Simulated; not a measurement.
# SiC: a jump of Li

These are results of DFT PBE, scalar-relativistic, plane waves, PAW, not measurements. Settings: 420 eV cutoff, 2×2×2 k-mesh, Gaussian smearing of 0.02 eV, no spin polarisation.

In a supercell of 32 host sites with charge +1, interstitial Li hops to an equivalent place, moving 2.54 Å between the relaxed ends. Climbing-image nudged elastic band at fixed cell with images 0 (start) to 4 (end), the path measured over all atoms, converged to 0.05 eV/Å; the order of the saddle wasn't checked, and the small cell leaves errors of about a tenth of an eV.

Command:

```bash
dft run input.yaml --threads 4 --pin off --max-ram 8192MiB --backend cpu --events-out ev --progress --plain --runs-dir out
```

Input:

```yaml
crystal:
  lattice:
    - [6.1838730322, 0.0, 0.0]
    - [-3.0919365161, 5.3553911397, 0.0]
    - [0.0, 0.0, 10.1485845858]
  atoms:
    - { symbol: Si, position: [0.1708864107, 0.3417194116, 0.254400779] }
    - { symbol: Si, position: [0.1665078944, 0.3329731061, 0.7486099461] }
    - { symbol: Si, position: [0.1708672236, 0.8291432703, 0.2544026794] }
    - { symbol: Si, position: [0.1664806046, 0.8335280294, 0.7486136983] }
    - { symbol: Si, position: [0.6666991767, 0.333321871, 0.2503541743] }
    - { symbol: Si, position: [0.6666906267, 0.3333188953, 0.743532087] }
    - { symbol: Si, position: [0.6582816857, 0.8291192369, 0.254400033] }
    - { symbol: Si, position: [0.6670106208, 0.8334889854, 0.7486055688] }
    - { symbol: Si, position: [0.3334866914, 0.1667263111, 0.4997891997] }
    - { symbol: Si, position: [0.3439467656, 0.171971701, 0.9933316847] }
    - { symbol: Si, position: [0.3333369385, 0.6666680748, 0.5023426373] }
    - { symbol: Si, position: [0.3333297282, 0.6666666426, 0.9998190673] }
    - { symbol: Si, position: [0.8333128719, 0.1667034216, 0.499797651] }
    - { symbol: Si, position: [0.8280764122, 0.1719244999, 0.9933363869] }
    - { symbol: Si, position: [0.8332949769, 0.6665405016, 0.4997925075] }
    - { symbol: Si, position: [0.8280423888, 0.656082022, 0.9933284645] }
    - { symbol: C, position: [0.1670917549, 0.3341133298, 0.4393689753] }
    - { symbol: C, position: [0.1661356382, 0.332208567, 0.9382194891] }
    - { symbol: C, position: [0.1670683553, 0.8329524604, 0.439372794] }
    - { symbol: C, position: [0.1661020629, 0.8339168478, 0.9382237333] }
    - { symbol: C, position: [0.6667160254, 0.3333155911, 0.4373921485] }
    - { symbol: C, position: [0.6667035463, 0.3333173075, 0.9315315842] }
    - { symbol: C, position: [0.6658928835, 0.8329225148, 0.4393721629] }
    - { symbol: C, position: [0.6677881457, 0.8338726305, 0.9382194984] }
    - { symbol: C, position: [0.3340434429, 0.1670265646, 0.1866379231] }
    - { symbol: C, position: [0.3326548815, 0.1663197448, 0.687281054] }
    - { symbol: C, position: [0.3333127041, 0.6666666908, 0.1879100276] }
    - { symbol: C, position: [0.3333188953, 0.6666674992, 0.6894565406] }
    - { symbol: C, position: [0.8330149434, 0.1669778232, 0.1866358163] }
    - { symbol: C, position: [0.8337205132, 0.1662837612, 0.6872831892] }
    - { symbol: C, position: [0.8329778389, 0.6659740308, 0.1866378003] }
    - { symbol: C, position: [0.8336913947, 0.6673646144, 0.6872820587] }
    - { symbol: Li, position: [4.881e-05, -1.93567e-05, 0.1132014178] }
total_charge: 1
basis:
  ecutwfc: 420
  xc_grid: 2
kpoints:
  mp_grid: { grid: [2, 2, 2], shift: [0.0, 0.0, 0.0] }
hamiltonian:
  xc: pbe
scf:
  occupations: { method: gaussian, width: 0.02 }
output:
  forces: true
neb:
  images: 3
  f_tol: 0.05
  max_iterations: 70
  order_check: false
  final_atoms:
    - { symbol: Si, position: [0.1667034216, 0.3333905496, 0.249797651] }
    - { symbol: Si, position: [0.1719244999, 0.3438480878, 0.7433363869] }
    - { symbol: Si, position: [0.1667263111, 0.8332396197, 0.2497891997] }
    - { symbol: Si, position: [0.171971701, 0.8280249353, 0.7433316847] }
    - { symbol: Si, position: [0.6666680748, 0.3333311363, 0.2523426373] }
    - { symbol: Si, position: [0.6666666426, 0.3333369144, 0.7498190673] }
    - { symbol: Si, position: [0.6665405016, 0.8332455247, 0.2497925075] }
    - { symbol: Si, position: [0.656082022, 0.8280396332, 0.7433284645] }
    - { symbol: Si, position: [0.3329731061, 0.1664652117, 0.4986099461] }
    - { symbol: Si, position: [0.3417194116, 0.1708330009, 1.004400779] }
    - { symbol: Si, position: [0.3333188953, 0.6666282686, 0.493532087] }
    - { symbol: Si, position: [0.333321871, 0.6666226944, 1.0003541743] }
    - { symbol: Si, position: [0.8334889854, 0.1664783646, 0.4986055688] }
    - { symbol: Si, position: [0.8291192369, 0.1708375512, 1.004400033] }
    - { symbol: Si, position: [0.8335280294, 0.6670474248, 0.4986136983] }
    - { symbol: Si, position: [0.8291432703, 0.6582760467, 1.0044026794] }
    - { symbol: C, position: [0.1662837612, 0.332563248, 0.4372831892] }
    - { symbol: C, position: [0.1669778232, 0.3339628798, 0.9366358163] }
    - { symbol: C, position: [0.1663197448, 0.8336648632, 0.437281054] }
    - { symbol: C, position: [0.1670265646, 0.8329831217, 0.9366379231] }
    - { symbol: C, position: [0.6666674992, 0.3333486039, 0.4394565406] }
    - { symbol: C, position: [0.6666666908, 0.3333539867, 0.9379100276] }
    - { symbol: C, position: [0.6673646144, 0.8336732198, 0.4372820587] }
    - { symbol: C, position: [0.6659740308, 0.8329961919, 0.9366378003] }
    - { symbol: C, position: [0.3341133298, 0.1670215749, 0.1893689753] }
    - { symbol: C, position: [0.332208567, 0.1660729289, 0.6882194891] }
    - { symbol: C, position: [0.3333155911, 0.6665995657, 0.1873921485] }
    - { symbol: C, position: [0.3333173075, 0.6666137612, 0.6815315842] }
    - { symbol: C, position: [0.8329225148, 0.1670296313, 0.1893721629] }
    - { symbol: C, position: [0.8338726305, 0.1660844849, 0.6882194984] }
    - { symbol: C, position: [0.8329524604, 0.6658841051, 0.189372794] }
    - { symbol: C, position: [0.8339168478, 0.6678147849, 0.6882237333] }
    - { symbol: Li, position: [-1.93567e-05, -6.81667e-05, -0.1367985822] }
```

Course of the band:

| iteration | largest band force (eV/Å) | climbing image | energies over image 0 (eV) |
| --- | --- | --- | --- |
| 1 | 4.352 | none | 0.000 1.303 2.767 1.348 0.000 |
| 2 | 1.957 | none | 0.000 1.009 2.220 1.052 0.000 |
| 3 | 0.255 | 2 | 0.000 0.960 2.050 0.982 0.000 |
| 4 | 0.052 | 2 | 0.000 0.982 2.044 0.954 0.000 |
| 5 | 0.012 | 2 | 0.000 0.981 2.044 0.955 0.000 |

Final band:

```tsv
image	path (Å)	E − E(0) (eV)	Li x (Å)	Li y (Å)	Li z (Å)	force on Li (eV/Å)
0	0.00	0.000	0.000	0.000	1.149	0.00
1	0.65	0.981	0.000	0.000	0.508	2.35
2	1.31	2.044	0.000	0.000	-0.140	0.01
3	1.94	0.955	0.000	0.000	-0.774	2.49
4	2.57	0.000	0.000	0.000	-1.388	0.00
```

Barrier 2.04 eV. Time: 72 s on 4 threads of Arm Neoverse V2, on a shared host, peak memory 1.7 GiB.